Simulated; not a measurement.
## NiO: equation of state with rPW86-PBE

NiO:

```xyz
2
Lattice="0.0000 2.0859 2.0859 2.0859 0.0000 2.0859 2.0859 2.0859 0.0000" Properties=species:S:1:pos:R:3 pbc="T T T"
Ni    0.0000    0.0000    0.0000
O     2.0859    2.0859    2.0859
```

```json
{
  "Program": "unnamed code",
  "Task": "equation of state",
  "Functional": "rPW86-PBE",
  "Potentials or basis": "built-in PAW",
  "Cutoff": "420 eV",
  "Density cutoff": "1680 eV",
  "k mesh": "11 × 11 × 11",
  "Occupations": "fermi-dirac, width 0.05 eV",
  "Spin": "collinear spin, ferromagnetic start",
  "Starting moments": "[1.0, 0.0] μB"
}
```

| Quantity | Value |
| --- | --- |
| Equilibrium volume | 9.83 Å³/atom (rough: see the caveat) |
| Bulk modulus | 164 GPa (rough) |

Energy against volume, from the lowest point:
| volume (Å³/atom) | energy (meV/atom) |
| --- | --- |
| 8.531 | 104.61 |
| 8.713 | 74.41 |
| 8.894 | 50.04 |
| 9.076 | 30.69 |
| 9.257 | 16.16 |
| 9.439 | 5.98 |
| 9.620 | 0.00 |

All runs of the series together: 21 s on 2 threads of Arm Neoverse V1, with other jobs on the host.

Caveat: the potentials were made for another functional, which shifts forces and pressure; the minimum lies near or beyond the end of the volumes run.
